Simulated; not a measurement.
AgRhO2, 4 atoms in the cell. Symmetry: R-3m, No. 166, trigonal system. The conventional cell has a = 3.118 Å, b = 3.118 Å, c = 18.999 Å, α = 90.00°, β = 90.00°, γ = 120.00°. Ag (site symmetry -3m) has 2 O at 2.15 Å as nearest neighbours. Rh (site symmetry -3m) has 6 O at 2.07 Å as nearest neighbours. Around O (site symmetry 3m) lie 3 Rh at 2.07 Å and 1 Ag at 2.15 Å. The cell comes from a database or a generator and needn't be the stable form of this composition.

* Program: an electronic-structure code
* Task: single point
* Functional: HSE06 form with a typed share of exact exchange
* Potentials or basis: built-in PAW
* Cutoff: 420 eV (not typed: the program's choice for these potentials)
* k mesh: 5 × 5 × 5
* Occupations: fermi-dirac, width 0.05 eV
* Spin: no spin polarisation
* Screening (1/Å): 0.2
* Share of exact exchange: 0.3

Hardware: 1 × NVIDIA H100 80GB HBM3 with 2 threads of AMD EPYC 7R13 Processor (Zen 3) (shared host).

Task: Estimate the wall time of this run.

Result: It took 21 s on 1 × NVIDIA H100 80GB HBM3 with 2 threads of AMD EPYC 7R13 Processor (Zen 3), with other jobs on the host, peak memory 2.6 GiB. Counts: scf iterations 22, plane waves 1029, k points 19, bands 29.
